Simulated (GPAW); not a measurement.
Crystal: YTe.

```
CELL_PARAMETERS angstrom
0.00000 3.04000 3.04000
3.04000 0.00000 3.04000
3.04000 3.04000 0.00000
ATOMIC_POSITIONS crystal
Te 0.00000 0.00000 0.00000
Y 0.50000 0.50000 0.50000
```

| Property | Result |
| --- | --- |
| Program | GPAW 26.7.0 |
| Task | single point |
| Functional | PBE |
| Potentials or basis | GPAW PAW data sets (gpaw-data 1.2.1) |
| Cutoff | 600 eV |
| Basis | pw |
| k mesh | 8 × 8 × 8 |
| Occupations | fermi-dirac, width 0.05 eV |
| Spin | no spin polarisation |

On this cell: pressure 2.7 GPa; largest force zero by symmetry; band gap on the k mesh none (metal or under the smearing width).

The same run follows on a disturbed copy (atoms moved at random, drawn with an rms of 0.05 Å):

```
CELL_PARAMETERS angstrom
0.00000 3.04000 3.04000
3.04000 0.00000 3.04000
3.04000 3.04000 0.00000
ATOMIC_POSITIONS crystal
Te 0.01398 0.99620 0.98413
Y 0.49002 0.49989 0.51161
```

**Question.** What changes?

**Answer.** The energy (extrapolated to zero smearing) moves by +20.0 meV/atom; pressure 3.1 GPa; largest force 0.704 eV/Å; band gap on the k mesh none (metal or under the smearing width).

Forces in eV/Å, atoms in the order of the input:
```
Te   0.592  0.064 -0.376
Y   -0.592 -0.064  0.376
```

Stress tensor (GPa, compression positive):
```
 3.53 -0.02  0.14
-0.02  2.64  0.01
 0.14  0.01  3.01
```

Time and hardware: of two timed runs behind this (PBE single point; inputs of 2 atoms), the shorter took 18 s of wall time and the longer 2.5 min, on one thread of Arm Neoverse V1. The hosts were shared with other jobs.
